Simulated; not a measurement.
Crystal: InAg3.

```
In Ag
1.0
     1.55190   -2.59615    0.00000
     1.55190    2.59615    0.00000
     0.00000    0.00000    9.85995
In Ag
1 3
Direct
  0.00000 0.00000 0.00000
  0.50000 0.50000 0.25713
  0.00000 0.00000 0.50000
  0.50000 0.50000 0.74287
```

The cell comes from a database or a generator and needn't be the stable form of this composition.

Base run:

- Program: an electronic-structure code
- Functional: r2SCAN
- Potentials or basis: all-electron LAPW, scalar-relativistic
- Cutoff: 229 eV
- Density cutoff: 917 eV
- Basis error allowed: 0.002 eV/atom
- k mesh: 10 × 10 × 3
- Occupations: fermi-dirac, width 0.05 eV
- Spin: no spin polarisation

Its results: pressure -2.9 GPa; largest force 0.095 eV/Å.

**Question.** The run is repeated on the same cell with these changes: functional from r2SCAN to LDA. What comes out?

**Answer.** Pressure -9.1 GPa; largest force 0.157 eV/Å.

Not every run made on this cell is shown here.

Wall-clock times with 4 atoms in the input: LDA band structure, 50 s; r2SCAN band structure, 61 s. They ran on 2 threads of AMD EPYC 7R43 (Zen 3). The times give a sense of scale, and aren't a controlled comparison. The hosts were shared with other jobs. The program was a development build.
